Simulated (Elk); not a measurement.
# HgI2 (Cmc2_1) in Elk: reference runs

How does HgI2 come out in PBEsol? The cell is run as given.

Program: Elk 11.2.3 (patched build). These are calculated values, not measurements. Logs are shortened: lines on timing, memory, paths and dates and some standing lists are left out, and cuts for length are marked.

**1. The structure**

It takes space group Cmc2_1 (No. 36, orthorhombic). The conventional cell has a = 4.734 Å, b = 7.408 Å, c = 13.943 Å, α = 90.00°, β = 90.00°, γ = 90.00°. Hg (site symmetry m) has 2 I at 2.63 Å as nearest neighbours. I (site symmetry m) has 1 Hg at 2.63 Å as nearest neighbours. I (site symmetry m) has 1 Hg at 2.63 Å as nearest neighbours.

**2. Single point, PBEsol**

Contents of elk.in:

```
tasks
  0
  33
  43
  53

xctype
  22

rgkmax
  10.0

gmaxvr
  20.0

lmaxapw
  10

lmaxo
  10

nrmtscf
  1.5

nxlo
  2

lorbcnd
  .true.

nempty
  8

epspot
  1e-06

epsengy
  1e-05

maxscl
  120

stype
  3

swidth
  0.001837466

tforce
  .true.

plot3d
  0 0 0
  1 0 0
  0 1 0
  0 0 1
  16 16 50

tshift
  .false.

sppath
  './'

avec
  4.47260379176 -6.99982902453 0.00000000000
  4.47260379176 6.99982902453 0.00000000000
  0.00000000000 0.00000000000 26.34845135566

atoms
  2
  'Hg.in'
  2
  0.3414000000 0.6586000000 0.5039000000   0.000 0.000 0.000
  0.6586000000 0.3414000000 0.0039000000   0.000 0.000 0.000
  'I.in'
  4
  0.5931000000 0.4069000000 0.3711000000   0.000 0.000 0.000
  0.4069000000 0.5931000000 0.8711000000   0.000 0.000 0.000
  0.0894000000 0.9106000000 0.6368000000   0.000 0.000 0.000
  0.9106000000 0.0894000000 0.1368000000   0.000 0.000 0.000

ngridk
  7 7 2
```

Contents of Hg.in:

```
 'Hg'                                       : spsymb
 'mercury'                                  : spname
  -80.0000                                  : spzn
   365653.2015                              : spmass
  0.223607E-06    2.4100    36.5968    700    : rminsp, rmt, rmaxsp, nrmt
  22                                        : nstsp
   1   0   1   2.00000  T                   : nsp, lsp, ksp, occsp, spcore
   2   0   1   2.00000  T
   2   1   1   2.00000  T
   2   1   2   4.00000  T
   3   0   1   2.00000  T
   3   1   1   2.00000  T
   3   1   2   4.00000  T
   3   2   2   4.00000  T
   3   2   3   6.00000  T
   4   0   1   2.00000  T
   4   1   1   2.00000  T
   4   1   2   4.00000  T
   4   2   2   4.00000  T
   4   2   3   6.00000  T
   4   3   3   6.00000  T
   4   3   4   8.00000  T
   5   0   1   2.00000  T
   5   1   1   2.00000  F
   5   1   2   4.00000  F
   5   2   2   4.00000  F
   5   2   3   6.00000  F
   6   0   1   2.00000  F
   1                                        : apword
    0.1500   0  F                           : apwe0, apwdm, apwve
   0                                        : nlx
   5                                        : nlorb
   0   2                                    : lorbl, lorbord
    0.1500   0  F                           : lorbe0, lorbdm, lorbve
    0.1500   1  F
   1   2                                    : lorbl, lorbord
    0.1500   0  F                           : lorbe0, lorbdm, lorbve
    0.1500   1  F
   2   2                                    : lorbl, lorbord
    0.1500   0  F                           : lorbe0, lorbdm, lorbve
    0.1500   1  F
   1   2                                    : lorbl, lorbord
    0.1500   0  F                           : lorbe0, lorbdm, lorbve
   -2.2710   0  T
   2   2                                    : lorbl, lorbord
    0.1500   0  F                           : lorbe0, lorbdm, lorbve
   -0.3442   0  T
```

Contents of I.in:

```
 'I'                                        : spsymb
 'iodine'                                   : spname
  -53.0000                                  : spzn
   231332.6972                              : spmass
  0.274721E-06    2.2400    38.8784    600    : rminsp, rmt, rmaxsp, nrmt
  17                                        : nstsp
   1   0   1   2.00000  T                   : nsp, lsp, ksp, occsp, spcore
   2   0   1   2.00000  T
   2   1   1   2.00000  T
   2   1   2   4.00000  T
   3   0   1   2.00000  T
   3   1   1   2.00000  T
   3   1   2   4.00000  T
   3   2   2   4.00000  T
   3   2   3   6.00000  T
   4   0   1   2.00000  T
   4   1   1   2.00000  T
   4   1   2   4.00000  T
   4   2   2   4.00000  F
   4   2   3   6.00000  F
   5   0   1   2.00000  F
   5   1   1   2.00000  F
   5   1   2   3.00000  F
   1                                        : apword
    0.1500   0  F                           : apwe0, apwdm, apwve
   0                                        : nlx
   5                                        : nlorb
   0   2                                    : lorbl, lorbord
    0.1500   0  F                           : lorbe0, lorbdm, lorbve
    0.1500   1  F
   1   2                                    : lorbl, lorbord
    0.1500   0  F                           : lorbe0, lorbdm, lorbve
    0.1500   1  F
   2   2                                    : lorbl, lorbord
    0.1500   0  F                           : lorbe0, lorbdm, lorbve
    0.1500   1  F
   2   2                                    : lorbl, lorbord
    0.1500   0  F                           : lorbe0, lorbdm, lorbve
   -1.8184   0  T
   0   2                                    : lorbl, lorbord
    0.1500   0  F                           : lorbe0, lorbdm, lorbve
   -0.6456   0  T
```

Potentials or basis: APW+lo converged.

Started as:

```
$ OMP_NUM_THREADS=8 elk
```

INFO.OUT:

```text
┌─────────────────────────┐
│ Elk code version 11.2.3 │
└─────────────────────────┘

All units are atomic (Hartree, Bohr, etc.)

┌─────────────────────────────────────────────────┐
│ Ground-state run starting from atomic densities │
└─────────────────────────────────────────────────┘

Lattice vectors :
   4.472603792      -6.999829025       0.000000000
   4.472603792       6.999829025       0.000000000
   0.000000000       0.000000000       26.34845136

Reciprocal lattice vectors :
  0.7024079932     -0.4488099127       0.000000000
  0.7024079932      0.4488099127      -0.000000000
  -0.000000000       0.000000000      0.2384650704

Unit cell volume      :    1649.806271
Brillouin zone volume :   0.1503511157

Muffin-tin inner radius fraction :   0.1000000000E-01

Nuclei treated as point charges

Species : 1 (Hg)
 parameters loaded from : Hg.in
 name : mercury
 nuclear charge    :   -80.00000000
 electronic charge :    80.00000000
 atomic mass :    365653.2015
 muffin-tin radius :    2.410000000
 number of radial points in muffin-tin :   1049
 inner part over the whole radius :   0.9962515754E-02
 number on inner part of muffin-tin    :    758
 approximate nuclear radius :   0.1038385165E-03
 number of mesh points to nuclear radius :    414
 atomic positions (lattice), magnetic fields (Cartesian) :
  1 :   0.34140000  0.65860000  0.50390000    0.00000000  0.00000000  0.00000000
  2 :   0.65860000  0.34140000  0.00390000    0.00000000  0.00000000  0.00000000

Species : 2 (I)
 parameters loaded from : I.in
 name : iodine
 nuclear charge    :   -53.00000000
 electronic charge :    53.00000000
 atomic mass :    231332.6972
 muffin-tin radius :    2.240000000
 number of radial points in muffin-tin :    897
 inner part over the whole radius :   0.9971151523E-02
 number on inner part of muffin-tin    :    644
 approximate nuclear radius :   0.9002358621E-04
 number of mesh points to nuclear radius :    341
 atomic positions (lattice), magnetic fields (Cartesian) :
  1 :   0.59310000  0.40690000  0.37110000    0.00000000  0.00000000  0.00000000
  2 :   0.40690000  0.59310000  0.87110000    0.00000000  0.00000000  0.00000000
  3 :   0.08940000  0.91060000  0.63680000    0.00000000  0.00000000  0.00000000
  4 :   0.91060000  0.08940000  0.13680000    0.00000000  0.00000000  0.00000000

Total number of atoms per unit cell :    6
Total muffin-tin volume :    305.5837143
 ratio of muffin-tin to unit cell volume :   0.1852239986

Spin treatment :
 spin-unpolarised

Number of Bravais lattice symmetries :    8
Number of crystal symmetries         :    4
Crystal has no inversion symmetry
Complex Hermitian eigensolver will be used

k-point grid :      7     7     2
k-point offset :    0.000000000       0.000000000       0.000000000
k-point set is reduced with full crystal symmetry group
Total number of k-points :       32

Muffin-tin radius times maximum |G+k| :    10.00000000
 using average radius
Maximum |G+k| for APW functions       :    4.354136430
Maximum (1/2)|G+k|²                   :    9.479252024
Maximum |G| for potential and density :    20.00000000
Constant for pseudocharge density :   12
 order of it for each species :   19  19
 order of it for pair densities of each species (exact exchange by exxq0 0: 23) :   19  18
Radial integration step length :    1

G-vector grid sizes :     54    54   168
Number of G-vectors :   223083

Maximum angular momentum used for
 APW functions            :   10
 outer part of muffin-tin :   10
 inner part of muffin-tin :    2
[... 70 lines left out ...]
   atom 1                    :    77.69644342     (  0.6727011891E-03)
   atom 2                    :    77.69644342     (  0.6727011891E-03)
  species : 2 (I)
   atom 1                    :    49.77966219     (  0.1716454673E-02)
   atom 2                    :    49.77966219     (  0.1716454673E-02)
   atom 3                    :    49.77765680     (  0.1716384947E-02)
   atom 4                    :    49.77765680     (  0.1716384947E-02)
 total in muffin-tins        :    354.5075248
 total calculated charge     :    371.9917900
 total charge                :    372.0000000
 error                       :   0.8209989739E-02

┌─────────────────┐
│ Loop number : 2 │
└─────────────────┘

Energies :
 Fermi                       :     0.22652614836165E-01
 sum of occupied eigenvalues :     -41617.736567854
 electron kinetic            :      75517.941330405
 core electron kinetic       :      74352.955164838
 Coulomb                     :     -141847.39968211
 Coulomb potential           :     -115231.03550850
 nuclear-nuclear             :     -4725.7172351063
 electron-nuclear            :     -159073.77912061
 Madelung                    :     -84231.881927860
 xc potential                :     -1904.6423897559
 exchange                    :     -1426.8122891121
 correlation                 :     -23.940969819912
 electron entropic           :    -0.44066450413488E-11
 total energy                :     -67780.211610639
[... 12 lines left out ...]
 interstitial                :    17.48777619
 muffin-tins (core leakage)
  species : 1 (Hg)
   atom 1                    :    77.70305399     (  0.6717619376E-03)
   atom 2                    :    77.70305399     (  0.6717619376E-03)
  species : 2 (I)
   atom 1                    :    49.77750564     (  0.1716337552E-02)
   atom 2                    :    49.77750564     (  0.1716337552E-02)
   atom 3                    :    49.77555228     (  0.1716263561E-02)
   atom 4                    :    49.77555228     (  0.1716263561E-02)
 total in muffin-tins        :    354.5122238
 total calculated charge     :    371.9917924
 total charge                :    372.0000000
 error                       :   0.8207638005E-02

RMS change in Kohn-Sham potential (target) :   0.1298234141     (  0.1000000000E-05)
Absolute change in total energy (target)   :    1.212184724     (  0.1000000000E-04)

[... 14 loops left out; their totals and residuals stand in TOTENERGY.OUT and RMSDVS.OUT ...]

┌──────────────────┐
│ Loop number : 17 │
└──────────────────┘

Energies :
 Fermi                       :     0.11844850132700
 sum of occupied eigenvalues :     -41594.744608065
 electron kinetic            :      75529.611804902
 core electron kinetic       :      74355.814320496
 Coulomb                     :     -141855.80331412
 Coulomb potential           :     -115214.24594185
 nuclear-nuclear             :     -4725.7172351063
 electron-nuclear            :     -159106.44953770
 Madelung                    :     -84248.680343200
 xc potential                :     -1910.1104711172
 exchange                    :     -1427.2452698732
 correlation                 :     -23.951195261119
 electron entropic           :    -0.14418446223833E-10
 total energy                :     -67777.387974358
[... 12 lines left out ...]
 interstitial                :    17.30461784
 muffin-tins (core leakage)
  species : 1 (Hg)
   atom 1                    :    77.94181628     (  0.6396748943E-03)
   atom 2                    :    77.94181628     (  0.6396748943E-03)
  species : 2 (I)
   atom 1                    :    49.70273136     (  0.1687729135E-02)
   atom 2                    :    49.70273136     (  0.1687729135E-02)
   atom 3                    :    49.70314345     (  0.1687768907E-02)
   atom 4                    :    49.70314345     (  0.1687768907E-02)
 total in muffin-tins        :    354.6953822
 total calculated charge     :    371.9919703
 total charge                :    372.0000000
 error                       :   0.8029674332E-02

RMS change in Kohn-Sham potential (target) :   0.2159987426E-07 (  0.1000000000E-05)
Absolute change in total energy (target)   :   0.2545057214E-05 (  0.1000000000E-04)

Convergence targets achieved

┌──────────────────┐
│ Loop number : 18 │
└──────────────────┘

Energies :
 Fermi                       :     0.11844850484226
 sum of occupied eigenvalues :     -41594.744606762
 electron kinetic            :      75529.611805453
 core electron kinetic       :      74355.814321739
 Coulomb                     :     -141855.80331468
 Coulomb potential           :     -115214.24594489
 nuclear-nuclear             :     -4725.7172351063
 electron-nuclear            :     -159106.44953583
 Madelung                    :     -84248.680342233
 xc potential                :     -1910.1104673231
 exchange                    :     -1427.2452698444
 correlation                 :     -23.951195260404
 electron entropic           :    -0.14418411086668E-10
 total energy                :     -67777.387974331
[... 12 lines left out ...]
 interstitial                :    17.30461784
 muffin-tins (core leakage)
  species : 1 (Hg)
   atom 1                    :    77.94181624     (  0.6396748880E-03)
   atom 2                    :    77.94181624     (  0.6396748880E-03)
  species : 2 (I)
   atom 1                    :    49.70273137     (  0.1687729161E-02)
   atom 2                    :    49.70273137     (  0.1687729161E-02)
   atom 3                    :    49.70314347     (  0.1687768931E-02)
   atom 4                    :    49.70314347     (  0.1687768931E-02)
 total in muffin-tins        :    354.6953822
 total calculated charge     :    371.9919703
 total charge                :    372.0000000
 error                       :   0.8029674419E-02

┌──────────────────────────────┐
│ Self-consistent loop stopped │
└──────────────────────────────┘

Warning : core states of species 1 leak from the muffin-tin :   0.6396748880E-03

Warning : core states of species 2 leak from the muffin-tin :   0.1687768931E-02

Wrote STATE.OUT

Warning : forces can be off the total's slope at a low rgkmax or by a GGA

Forces :
 species :    1 (Hg)
  atom :    1
   Hellmann-Feynman          :    -0.00000000   -0.00760541    0.00134074
   IBS                       :     0.00000000    0.00774980   -0.00128217
   total force               :     0.00000000    0.00014439    0.00005857
   total magnitude           :     0.00015582
  atom :    2
   Hellmann-Feynman          :     0.00000000    0.00760541    0.00134074
   IBS                       :    -0.00000000   -0.00774980   -0.00128217
   total force               :    -0.00000000   -0.00014439    0.00005857
   total magnitude           :     0.00015582
 species :    2 (I)
  atom :    1
   Hellmann-Feynman          :    -0.00000000   -0.14585056   -0.17593685
   IBS                       :     0.00000000    0.14373095    0.17556885
   total force               :    -0.00000000   -0.00211961   -0.00036800
   total magnitude           :     0.00215132
  atom :    2
   Hellmann-Feynman          :     0.00000000    0.14585056   -0.17593685
   IBS                       :    -0.00000000   -0.14373095    0.17556885
   total force               :     0.00000000    0.00211961   -0.00036800
   total magnitude           :     0.00215132
  atom :    3
   Hellmann-Feynman          :     0.00000000    0.14692240    0.16790698
   IBS                       :    -0.00000000   -0.14575346   -0.16759755
   total force               :     0.00000000    0.00116894    0.00030943
   total magnitude           :     0.00120920
  atom :    4
   Hellmann-Feynman          :    -0.00000000   -0.14692240    0.16790698
   IBS                       :     0.00000000    0.14575346   -0.16759755
   total force               :    -0.00000000   -0.00116894    0.00030943
   total magnitude           :     0.00120920
```

It took 83 min on 8 threads of Intel Xeon at 2.50GHz (Skylake/Cascade Lake), shared host; peak memory 4.5 GiB.

What came out:

| Property | Result |
| --- | --- |
| Free energy | -1844316.6829 eV |
| Largest force | 0.111 eV/Å |
| Band gap on the k mesh | 2.03 eV, indirect (least direct gap 2.20 eV) |

Forces in eV/Å, atoms in the order of the input:
```
Hg   0.000  0.007  0.003
Hg   0.000 -0.007  0.003
I    0.000 -0.109 -0.019
I    0.000  0.109 -0.019
I    0.000  0.060  0.016
I    0.000 -0.060  0.016
```

Caveat: spin-orbit coupling is left out, which moves the levels of the heavy elements; an odd mesh through Γ misses points on the zone boundary, where band edges often lie; forces at this basis size can be off by some per cent; some core charge leaks from the spheres.
